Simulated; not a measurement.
CdO, DFT, PBE, all-electron LAPW, scalar-relativistic, run on 1 thread of AMD EPYC 7R43 64-Core Processor (Zen 3) on a shared host.

The geometry is COD entry 9006671, unchecked; take it as a test cell. The listed cell was then made from it by scaling, straining or moving an atom.

Command: `dft run input.yaml --threads 1 --pin off --max-ram 2048MiB --backend cpu --events-out ev --progress --plain --runs-dir out`

```yaml
crystal:
  lattice:
    - [0.0, 2.254224, 2.34815]
    - [2.254224, 0.0, 2.34815]
    - [2.254224, 2.254224, 0.0]
  atoms:
    - { symbol: Cd, position: [0.0, 0.0, 0.0] }
    - { symbol: O, position: [0.5, 0.5, 0.5] }
kpoints:
  mp_grid: { grid: [11, 11, 11] }
scf:
  occupations: { method: fermi_dirac, width: 0.02 }
hamiltonian:
  xc: pbe
  pseudopotentials: { kind: all_electron, lapw: { basis_error: 0.0005 } }
output:
  forces: true
  stress: true
  eigenvalues: true
```

**Question.** How large is the problem that the program sets up?

**Answer.** 126 irreducible k-points, 347 plane waves at Γ, 23 bands.

**Question.** About how long does it take, and how much memory does it use?

**Answer.** 38 s of wall time for 8 SCF iterations, with a peak of 0.55 GiB. Times on shared machines scatter by tens of per cent.

**Question.** And the same cell and mesh by PAW with the default files, asked for forces, stress, eigenvalues, efg, write_density, write_potential, elf, on the same hardware?

**Answer.** 5.5 s, peak memory 0.4 GiB.

**Question.** And the same cell and mesh by all-electron PAW (datasets made for this crystal), asked for forces, stress, eigenvalues, efg, on the same hardware?

**Answer.** 16 s, peak memory 0.59 GiB.
